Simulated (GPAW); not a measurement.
Write an ASE script for GPAW 26.7.0 that does the following.

```
Task                : optical spectrum
Functional          : PBE
Potentials or basis : GPAW PAW data sets (gpaw-data 1.2.1)
Cutoff              : 500 eV
Basis               : pw
k mesh              : 7 × 7 × 7
Occupations         : fermi-dirac, width 0.05 eV
Spin                : no spin polarisation
Eta                 : 0.1 eV
Response ecut       : 50 eV
Scissors            : 0 eV
Kernel              : RPA
Maxiter             : 150
Response k mesh     : 21 × 21 × 21
Domega0             : 0.05 eV
Omega2              : 10 eV
Response bands      : 32
Directions          : ["x"]
Intraband           : yes
```

Crystal: TiAu.

```
Au Ti
1.0
     3.31782    0.00000    0.00000
     0.00000    3.31782    0.00000
     0.00000    0.00000    3.31782
Au Ti
1 1
Cartesian
  0.0000 0.0000 0.0000
  1.6589 1.6589 1.6589
```

Measurements of this composition are mostly on another form, of space group No. 51.

These files were run (other wordings do the same):

run.py

```python
from ase import Atoms
from ase.dft.bandgap import bandgap
from ase.io import write
from gpaw import GPAW, PW
from gpaw.response.df import DielectricFunction

atoms = Atoms(['Au', 'Ti'],
              cell=[[3.3178201242, 0.0, 0.0],
                    [0.0, 3.3178201242, 0.0],
                    [0.0, 0.0, 3.3178201242]],
              scaled_positions=[[0.0, 0.0, 0.0],
                                [0.5, 0.5, 0.5]],
              pbc=True)

calc = GPAW(mode=PW(500),
            xc='PBE',
            kpts={'size': (7, 7, 7), 'gamma': True},
            occupations={'name': 'fermi-dirac', 'width': 0.05},
            nbands=24,
            convergence={'density': 1e-06},
            maxiter=150,
            txt='gpaw.txt')
atoms.calc = calc
energy = atoms.get_potential_energy()
calc.write('gs.gpw')
write('result.traj', atoms)
print(f'Energy: {energy:.6f} eV')
print('Fermi level:', round(calc.get_fermi_level(), 4), 'eV')
print(f'Gap: {bandgap(calc)[0]:.4f} eV, direct: {bandgap(calc, direct=True)[0]:.4f} eV')

dense = calc.fixed_density(kpts={'size': (21, 21, 21), 'gamma': True},
                           nbands=38, convergence={'bands': 32, 'eigenstates': 1e-7},
                           update_fermi_level=True, txt='dense.txt')
dense.write('dense.gpw', mode='all')

df = DielectricFunction('dense.gpw', frequencies={'type': 'nonlinear', 'domega0': 0.05, 'omega2': 10},
                        eta=0.1, ecut=50, nbands=32, rate='eta', txt='df.txt')
for direction in ['x']:
    df.get_dielectric_function(xc='RPA', direction=direction, filename=f'df_{direction}.csv')
```

Potentials or basis: GPAW PAW data sets (gpaw-data 1.2.1), pw.

Command:

```console
$ OMP_NUM_THREADS=1 python run.py
```

Results of the run:

| Item | Value |
| --- | --- |
| Band gap on the k mesh | none (metal or under the smearing width) |

Caveat: the intraband term hangs on this k mesh; the long-wavelength limit can be off by several per cent where d states take part; independent-particle spectra lack excitons.

Run time: 4.1 min on 1 thread of Arm Neoverse V1 (shared host), peak memory 0.55 GiB.
